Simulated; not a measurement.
The cell is a database entry far from equilibrium at this level of theory, probably a faulty or high-pressure entry; it serves as a test geometry alone. It is an old determination, and later ones may differ. The listed cell was then made from it by scaling, straining or moving an atom.

An input for ScF$_{3}$: DFT, PBEsol, all-electron LAPW, scalar-relativistic.

Command: `dft run input.yaml --threads 1 --pin off --max-ram 4096MiB --backend cpu --events-out ev --progress --plain --runs-dir out` The run took 110 s on 1 thread of Intel(R) Xeon(R) 6975P-C (Granite Rapids) (shared host), peak memory 1 GiB.

```yaml
crystal:
  lattice:
    - [2.8532931062, 1.6617377097, 2.3616083312]
    - [-2.8135417444, 1.6334035354, 2.3332741569]
    - [-0.0046624338, -3.260052317, 2.3229031294]
  atoms:
    - { symbol: Sc, position: [0.0, 0.0, 0.0] }
    - { symbol: F, position: [0.5, 0.275, 0.725] }
    - { symbol: F, position: [0.725, 0.5, 0.275] }
    - { symbol: F, position: [0.275, 0.725, 0.5] }
kpoints:
  mp_grid: { grid: [8, 8, 8] }
  band_path:
    path:
      - [0.0, 0.0, 0.0]
      - [0.0, 0.0, 0.5]
      - [0.5, 0.0, 0.0]
      - [0.0, 0.0, 0.0]
      - [0.0, 0.5, 0.0]
      - [0.5, 0.5, 0.5]
      - [0.0, 0.0, 0.0]
      - [0.5, 0.5, 0.0]
      - [0.0, 0.5, 0.5]
    npoints: 5
scf:
  occupations: { method: fermi_dirac, width: 0.01 }
hamiltonian:
  xc: pbesol
  pseudopotentials: { kind: all_electron, lapw: { basis_error: 0.0005 } }
output:
  forces: true
  stress: true
  eigenvalues: true
```

The results part of the log:

```
SCF 1 converged in 13 iterations: F = -28904.259428 eV  dr2 = 2.28e-8
NSCF: frozen V_eff on 41 k-points
SCF converged after 13 iterations
Free energy (F): -28904.259428 eV
Harris-Foulkes:  -28904.259428 eV  (|F-HF|=2.24e-9)
Internal energy: -28904.259428 eV  (E = F + TS)
E sigma→0 (E₀):  -28904.259428 eV
Fermi energy:    3.443563 eV
--- Per-component energies (eV) ---
  E_band       = -2639.663014
  E_kinetic    = 29049.558401
  E_xc         = -1855.110293
  E_electrostatic = -56098.707536  (all electrons and nuclei)
  E_smearing   = -0.000000  (= −TS)
  E_closure    = 0.000000  (closes the sum)
  E_atoms      = -28884.555758  (free atoms, spherical and without spin; not in F)
  Σ components = -28904.259428   (vs F -28904.259428, Δ=0.00e0)
  Basis errors (estimates in eV, not in F): energy 2.1e-4 per atom: plane waves 1.9e-4 (1.1e-4 summed), levels above the bands 2.2e-77, relativity 1.5e-8, radial functions 1.8e-5, core shells 7.8e-7; eigenvalues (radial functions only) 5.0e-7; not estimated: angular momenta, meshes, grids; target (lapw.basis_error) 5.0e-4; muffin-tin radii F 1.099 Å, Sc 1.238 Å
--- Forces (eV/Å), atoms counted from 1 ---
  atom   1  Sc    -0.01254647    -0.06349371    -0.00003731
  atom   2  F      2.04590705    -3.44095541     0.00940754
  atom   3  F      2.04083832     3.47976880     0.08297243
  atom   4  F     -4.07419004     0.02463517    -0.09234400
  max |Σ_I F_I| component: 4.52e-5 eV/Å
--- Stress (GPa, compression-positive) ---
      -24.457953      -0.530676      -0.416426
       -0.530676     -23.696884      -0.030153
       -0.416426      -0.030153      -8.897565
  P = ⅓ Tr σ = -19.0175 GPa (-190.175 kbar)
--- Band table (eV; the first three rows and the last of 260) ---
  k-point 0: bands = ["-381.8509", "-381.8453", "-381.8442", "-48.1777", "-26.7545", "-26.6784", "-26.6724", "-18.2865", "-17.1528", "-17.0713", "-0.7956", "-0.2249", "-0.1974", "0.3740", "0.3982", "1.0226", "1.9855", "2.0543", "2.2703", "4.5509", "4.6213", "4.6650", "5.2028"]
  k-point 1: bands = ["-381.8509", "-381.8453", "-381.8442", "-48.1775", "-26.7555", "-26.6807", "-26.6717", "-18.2625", "-17.1822", "-17.0657", "-0.8048", "-0.2338", "-0.1385", "0.2821", "0.4426", "1.0738", "1.8769", "2.0577", "2.2326", "4.5479", "4.5967", "4.6408", "5.1877"]
  k-point 2: bands = ["-381.8509", "-381.8453", "-381.8442", "-48.1772", "-26.7583", "-26.6859", "-26.6702", "-18.1995", "-17.2521", "-17.0581", "-0.8135", "-0.2030", "-0.0543", "0.1494", "0.4527", "1.1908", "1.6656", "2.0428", "2.1612", "4.5044", "4.5485", "4.6338", "5.2034"]
  k-point 259: bands = ["-381.8509", "-381.8453", "-381.8442", "-48.1749", "-26.7732", "-26.6939", "-26.6851", "-17.7849", "-17.3913", "-17.3244", "-0.7993", "-0.6727", "-0.3903", "-0.3750", "1.2145", "1.5810", "1.6115", "2.0610", "2.1053", "4.6666", "4.7970", "4.8060", "5.1271"]
```
